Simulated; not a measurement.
The cell is COD entry 9008815, as deposited and not checked against the literature; nothing was relaxed. The listed cell was then made from it by scaling, straining or moving an atom.

LiAg: DFT, PBE, all-electron PAW with datasets made for the crystal, scalar-relativistic. What sets it apart from a plain run of this crystal: volume scaled by 0.9405.

```yaml
crystal:
  lattice:
    - [3.1038789305, 0.0, 0.0]
    - [0.0, 3.1038789305, 0.0]
    - [0.0, 0.0, 3.1038789305]
  atoms:
    - { symbol: Li, position: [0.0, 0.0, 0.0] }
    - { symbol: Ag, position: [0.5, 0.5, 0.5] }
kpoints:
  mp_grid: { grid: [13, 13, 13] }
scf:
  occupations: { method: fermi_dirac, width: 0.05 }
hamiltonian:
  xc: pbe
  pseudopotentials: { kind: all_electron, datasets: crystal }
output:
  forces: true
  stress: true
  eigenvalues: true
  efg: { contact_densities: true }
```

Output (standing set-up lines are left out):

```
hamiltonian.pseudopotentials.datasets: crystal makes datasets for this crystal and solves the spheres of its atoms anew in each pass: cutoff 260.0 eV, the density's 1040.0 eV; for an error of 0.50 meV an atom under PBE, 1.0 meV for the cell; an energy difference from a run of another recipe may be off by several times the error for the cell, under r2SCAN by more, where some 0.1 meV an atom stays at smaller errors; Li in spheres of 1.307 Å, 1 of its electrons in bands, 2 on its site; Ag in spheres of 1.376 Å, 11 of its electrons in bands, 8 on its site; only band paths and densities of states list, in semicore columns, the levels of the semicore shells that are solved separately: 1s of Li, 4s of Ag, 4p of Ag
Pseudopotential: Li, paw, valence charge 3, recommended cutoff 260 eV (normal), Koelling and Harmon's equation, gaussian nucleus
Crystal: 2 atoms, lattice volume = 29.903 Å³
Basis set: ecut = 260 eV, 257 PW (Γ), exchange–correlation on 36×36×36 points (8 copies of the dense FFT grid, shifted against one another)
Space group: Pm-3m (ITA 221), of the structure as read, at distance tolerance 3.1e-5 Å
PAW one-centre angular grid: Li, 110 points (default); XC on its mesh's 2103 points in the sphere
iter 1 solved again at ethr=2.44e-2 eV; its pass at ethr=1.00e-1 eV (dr2=2.93e0 eV) is discarded
SCF iter   1: F=—  HF=-144862.121019 eV  |F-HF|=—  |Δ(HF+E_count)|=         —  Δρ=9.04e-2  dr2=2.95e0  ethr=2.44e-2  ⟨swp⟩=2.1  Hψ=4983  notcnv=0
preconditioner: auto → none  [metal: Δε(μ)=0.067 eV  Ē_g=10.079 eV  σ=0.050 eV  W_gap=0.32  n_scr=6 (ndim 8)  ℏωp=23.5 eV  f_vac=0.000  D(μ)=0.61/eV (n_scr^D=0)  sad-step TF]
iter 2 solved again at ethr=1.48e-3 eV; its pass at ethr=2.44e-2 eV (dr2=1.77e-1 eV) is discarded
SCF iter   2: F=—  HF=-144861.526393 eV  |F-HF|=—  |Δ(HF+E_count)|=   5.95e-1  Δρ=1.95e-2  dr2=1.72e-1  ethr=1.48e-3  ⟨swp⟩=2.8  Hψ=3449  notcnv=0  defer=30
SCF iter   3: F=—  HF=-144861.408186 eV  |F-HF|=—  |Δ(HF+E_count)|=   1.18e-1  Δρ=4.74e-3  dr2=1.01e-2  ethr=1.43e-3  ⟨swp⟩=2.2  Hψ=1701  notcnv=0  defer=15
SCF iter   4: F=—  HF=-144861.416768 eV  |F-HF|=—  |Δ(HF+E_count)|=   8.58e-3  Δρ=6.03e-3  dr2=1.11e-2  ethr=8.40e-5  ⟨swp⟩=3.1  Hψ=2789  notcnv=0  defer=4
SCF iter   5: F=—  HF=-144861.417646 eV  |F-HF|=—  |Δ(HF+E_count)|=   8.78e-4  Δρ=6.99e-4  dr2=1.50e-4  ethr=8.40e-5  ⟨swp⟩=2.9  Hψ=1767  notcnv=0  defer=1
SCF iter   6: F=—  HF=-144861.418589 eV  |F-HF|=—  |Δ(HF+E_count)|=   9.43e-4  Δρ=2.37e-4  dr2=1.12e-5  ethr=1.25e-6  ⟨swp⟩=2.8  Hψ=2035  notcnv=0
SCF iter   7: F=-144861.418585 eV  HF=-144861.418585 eV  |F-HF|=2.91e-11  |Δ(HF+E_count)|=   4.31e-6  Δρ=1.50e-5  dr2=2.62e-8  ethr=9.35e-8  ⟨swp⟩=2.5  Hψ=1423  notcnv=0
SCF 1 converged in 7 iterations: F = -144861.418585 eV  dr2 = 2.62e-8
  Residual-converged pass: ⟨swp⟩=4.0  Hψ=2240  notcnv=0  max |occ|·‖R‖ = 5.2e-6 eV (tolerance 5.3e-6 eV)  dr2=2.31e-8  dr2_onsite=1.64e-8  max |Δocc| = 1.5e-8
  greatest PAW one-centre occupation: 0.918 electrons in one spin orbital (limit 2), on the Ag atom at site 1 (counted from 0), in its partial waves of l = 2
SCF converged after 7 iterations
Free energy (F): -144861.418585 eV
Harris-Foulkes:  -144861.418585 eV  (|F-HF|=2.91e-11)
Internal energy: -144861.414014 eV  (E = F + TS)
E sigma→0 (E₀):  -144861.416300 eV
Entropy (-TS):   -0.004571 eV (-2.285 meV/atom)
Past the cutoff: the bands carry plane waves up to 1.75 times it, of which those up to 1.5 times it add -0.000208 eV an atom, each by itself; the spheres take 0.000213 eV an atom off the energy for waves past 1.75 times it
By the cutoff:   a pressure is off by up to 0.008 GPa (1.2 times the spheres' own share and the shells' term, over an atom's volume, and 0.004 GPa: a bound that held against runs at twice the plane waves)
Past the cutoffs: a stress includes 0.0029 GPa for waves and charges beyond them, in addition to the slope of what the spheres take
In the spheres:  the bands' charges fall short by 3.3e-6 e at most (sound up to 1e-3), those of shells solved beside the bands by 2.8e-7 e (sound up to 5e-4)
Fermi energy:    11.875897 eV
--- Per-component energies (eV) ---
  The terms above E_closure are by the made datasets' own strengths, without shells solved beside the bands.
--- Forces (eV/Å), atoms counted from 1 ---
  atom   1  Li    -0.00000000    -0.00000000     0.00000000
  atom   2  Ag     0.00000000    -0.00000000     0.00000000
  max |Σ_I F_I| component: 1.37e-29 eV/Å
--- Stress (GPa, compression-positive) ---
        3.491983       0.000000       0.000000
        0.000000       3.491983       0.000000
        0.000000       0.000000       3.491983
  P = ⅓ Tr σ = 3.4920 GPa (34.920 kbar)
  It holds what live shells' own plane waves past their cutoff add
--- PAW observables at the nuclei: V_zz in 10²¹ V/m², potentials from the cell's mean, atoms counted from 1 ---
  atom   1  Li V_zz =    +0.000000   η = 0.0000   by run symmetry: forbidden
            electrostatic potential = -173.226505 V   contact ρ = 94.777822 e/Å³
  atom   2  Ag V_zz =    -0.000000   η = 0.0000   by run symmetry: forbidden
            electrostatic potential = -7475.900161 V   contact ρ = 948450.734873 e/Å³
--- Band table (eV; the first three rows and the last of 84) ---
  k-point 0: bands = ["5.5124", "6.3242", "6.3242", "7.8787", "7.8787", "7.8787", "18.9057", "18.9057"]
  k-point 1: bands = ["5.5946", "6.3351", "6.3708", "7.8416", "7.8416", "7.8818", "18.2690", "19.0479"]
  k-point 2: bands = ["5.7950", "6.3656", "6.5511", "7.7414", "7.7414", "7.8904", "16.9170", "19.4640"]
  k-point 83: bands = ["6.3346", "6.3397", "6.3397", "8.3793", "8.3793", "15.4577", "16.2581", "16.2581"]
```

Time and hardware: the run behind this (2 atoms in its input) took 7.4 s of wall time on one thread (processor not recorded). The program was a development build.
